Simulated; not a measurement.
NbTe2: the effect of functional

Crystal: NbTe2.

```
Te Nb
1.0
     3.64451    0.00000    0.00000
    -1.82226    3.15624    0.00000
     0.00000    0.00000    7.00234
Te Nb
2 1
Cartesian
  0.0000 2.1042 1.7812
  1.8223 1.0521 5.2212
  0.0000 0.0000 0.0000
```

Measurements of this composition are mostly on another form, of space group No. 12.

The cell isn't the ideal one: volume scaled by 0.94.

Alike in all runs:

```yaml
Program: an electronic-structure code
Task: single point
Potentials_or_basis: built-in PAW
k_mesh: 8 × 8 × 4
Occupations: fermi-dirac, width 0.05 eV
Spin: no spin polarisation
```

```csv
functional,cutoff,pressure (GPa),largest force (eV/Å)
LDA,420 eV (not typed: the program's choice for these potentials),?,?
PBEsol,420 eV (not typed: the program's choice for these potentials),1.4,0.63
r2SCAN,500 eV (not typed: the program's choice for these potentials),4.8,0.71
```

Question: What does the run with functional LDA give?

Answer: Pressure -0.4 GPa; largest force 0.43 eV/Å.

Caveats: the PAW data sets come from PBE, with cores solved anew for the run's functional, which leaves a small shift of forces and pressure; this functional lacks dispersion, which binds the layers, so the pressure and a relaxed spacing across them are unreliable (some runs).

Wall time of the runs with 3 atoms in the input: PBEsol single point, 3.2 s; LDA single point, 4.8 s; r2SCAN single point, 8.5 s. They ran on one thread of Intel Xeon at 2.3 GHz. The times give a sense of scale, and aren't a controlled comparison. The hosts were shared with other jobs. The program was a development build.
